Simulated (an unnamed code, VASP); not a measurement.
One calculation of BH3, two programs

File POSCAR:

```
BH3
1.0
    4.2905961820      0.0000000000      0.0000000000
    0.0000000000      6.1890635900      0.0000000000
   -2.7669789761      0.0000000000      5.5407877021
B H
4 12
Direct
    0.8575141900      0.4561902300      0.3553762900
    0.1424858100      0.9561902300      0.1446237100
    0.1424858100      0.5438097700      0.6446237100
    0.8575141900      0.0438097700      0.8553762900
    0.6132241000      0.3488219500      0.3286753700
    0.3867759000      0.8488219500      0.1713246300
    0.3867759000      0.6511780500      0.6713246300
    0.6132241000      0.1511780500      0.8286753700
    0.9121887900      0.5047556900      0.1896302900
    0.0878112100      0.0047556900      0.3103697100
    0.0878112100      0.4952443100      0.8103697100
    0.9121887900      0.9952443100      0.6896302900
    0.1411187800      0.3686134900      0.5240503300
    0.8588812200      0.8686134900      0.9759496700
    0.8588812200      0.6313865100      0.4759496700
    0.1411187800      0.1313865100      0.0240503300
```

INCAR.step1

```
SYSTEM = BH3
PREC = Accurate ; ENCUT = 520
ISMEAR = -1 ; SIGMA = 0.02
LREAL = Auto ; LASPH = .True.
NELM = 100 ; NBANDS = 26
GGA = PE ; ALGO = Normal
EDIFF = 1E-4 ; LWAVE = .True.
LCHARG = .False.
```

INCAR.step2

```
SYSTEM = BH3
PREC = Accurate ; ENCUT = 520
EDIFF = 1E-8 ; ISMEAR = -1
SIGMA = 0.02 ; LREAL = Auto
LASPH = .True. ; NELM = 100
ALGO = Normal ; ISIF = 2
LWAVE = .False. ; LCHARG = .False.
METAGGA = R2SCAN ; LMIXTAU = .True.
LEFG = .True. ; NBANDS = 26
ISTART = 1
```

KPOINTS

```
Automatic mesh
0
Gamma
  7 5 5
  0 0 0
```

Input for the unnamed code:

```yaml
crystal:
  lattice:
    - [4.290596182, 0.0, 0.0]
    - [0.0, 6.18906359, 0.0]
    - [-2.7669789761, 0.0, 5.5407877021]
  atoms:
    - { symbol: B, position: [0.85751419, 0.45619023, 0.35537629] }
    - { symbol: B, position: [0.14248581, 0.95619023, 0.14462371] }
    - { symbol: B, position: [0.14248581, 0.54380977, 0.64462371] }
    - { symbol: B, position: [0.85751419, 0.04380977, 0.85537629] }
    - { symbol: H, position: [0.6132241, 0.34882195, 0.32867537] }
    - { symbol: H, position: [0.3867759, 0.84882195, 0.17132463] }
    - { symbol: H, position: [0.3867759, 0.65117805, 0.67132463] }
    - { symbol: H, position: [0.6132241, 0.15117805, 0.82867537] }
    - { symbol: H, position: [0.91218879, 0.50475569, 0.18963029] }
    - { symbol: H, position: [0.08781121, 0.00475569, 0.31036971] }
    - { symbol: H, position: [0.08781121, 0.49524431, 0.81036971] }
    - { symbol: H, position: [0.91218879, 0.99524431, 0.68963029] }
    - { symbol: H, position: [0.14111878, 0.36861349, 0.52405033] }
    - { symbol: H, position: [0.85888122, 0.86861349, 0.97594967] }
    - { symbol: H, position: [0.85888122, 0.63138651, 0.47594967] }
    - { symbol: H, position: [0.14111878, 0.13138651, 0.02405033] }
kpoints:
  mp_grid: { grid: [7, 5, 5] }
scf:
  occupations: { method: fermi_dirac, width: 0.02 }
hamiltonian:
  xc: r2scan
  pseudopotentials: { kind: paw }
output:
  forces: true
  stress: true
  populations: true
  efg:
    quadrupole_moments_barn: { B: 0.04059, H: 0.00285783 }
    contact_densities: true
```

Alike in both runs: task electric field gradients; functional r2SCAN; k mesh 7 × 5 × 5; occupations fermi-dirac, width 0.02 eV; no spin polarisation.

```csv
,VASP,unnamed code
version,VASP 6.6.1,unnamed code
potentials or method,"VASP PAW PBE potentials, release 64 (B, H)","plane-wave PAW, scalar-relativistic"
plane-wave cutoff (eV),520,500
valence electrons in the cell,24,24
```

The unnamed code gave:

```
gap on the k mesh at the Fermi level (eV)                      : 5.82
pressure (GPa)                                                 : 0.1
rms of the force components (eV/Å)                             : 0.013
Vzz of the field gradient on the site that differs most (V/Å²) : 28.4
```

**Question.** Estimate VASP's values.

**Answer.** gap on the k mesh at the Fermi level (eV): 5.85; pressure (GPa): 0.0; rms of the force components (eV/Å): 0.006; Vzz of the field gradient on the site that differs most (V/Å²): 32.8.

Atom by atom the forces differ by 0.011 eV/Å (rms over components).

Caveats: the PAW data sets were made with another functional, which shifts forces and pressure a little (VASP); an odd mesh through Γ misses points on the zone boundary, where band edges often lie. r2SCAN opens gaps a little over a GGA but as a rule still falls short of measured ones.

Time and hardware:

- unnamed code: 16 s of wall time on 1 thread of an Intel Xeon 6975P-C (Granite Rapids), started by `dft run input.yaml --threads 1 --pin off --max-ram 2560MiB --backend cpu --events-out ev --progress --plain --runs-dir out`.

Each time is that of a single run on a host shared with other jobs, which can slow it. A run may also have computed things that aren't shown. The unnamed code was a development build.
